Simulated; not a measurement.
Runs of the program on InTe. It takes space group Fm-3m (No. 225, cubic). Conventional cell: a = 6.160 Å, b = 6.160 Å, c = 6.160 Å, α = 90.00°, β = 90.00°, γ = 90.00°. Around Te (site symmetry m-3m) lie 6 In at 3.08 Å. Around In (site symmetry m-3m) lie 6 Te at 3.08 Å.

```csv
task,level,k mesh,smearing,atoms under strain,q mesh,points for each segment of the path,gap on the mesh (eV),pressure (GPa)
elastic constants,PBE,6 × 6 × 6,fermi-dirac 0.05 eV,relaxed,-,-,none,2.9
phonons,PBEsol,6 × 6 × 6,fermi-dirac 0.05 eV,-,2 × 2 × 2,8,none,-
single point,LDA,8 × 8 × 8,gaussian 0.1 eV,-,-,-,none,(a)
single point,RPBE,8 × 8 × 8,gaussian 0.1 eV,-,-,-,none,4.7
elastic constants,PBEsol,6 × 6 × 6,fermi-dirac 0.05 eV,relaxed,-,-,none,0.0
```

Alike in all rows: potentials or basis built-in PAW; no spin polarisation; cell as given; cutoff (eV) 420.

Question: Fill in the values left out.

Answer: (a) -1.3.

Caveats: the PAW data sets come from PBE, with cores solved anew for the run's functional, which leaves a small shift of forces and pressure (some runs); the elastic tensor has a negative eigenvalue, so either the cell is unstable as it stands or the mesh is too thin (some runs).

A k mesh can miss the band edges, and the runs leave out spin-orbit coupling on In, Te.

A gap of «none» marks a metal or a gap under the smearing width.

Wall-clock times: LDA single point (2 atoms), 0.81 s; RPBE single point (2 atoms), 0.86 s; PBE elastic-constant run (2 atoms), 4.2 s; PBEsol elastic-constant run (2 atoms), 4.4 s; PBEsol phonon run, 17 s. They ran on 2 threads of Intel Xeon Platinum 8488C (Sapphire Rapids). The times give a sense of scale, and aren't a controlled comparison. The hosts were shared, and the program was a development build.
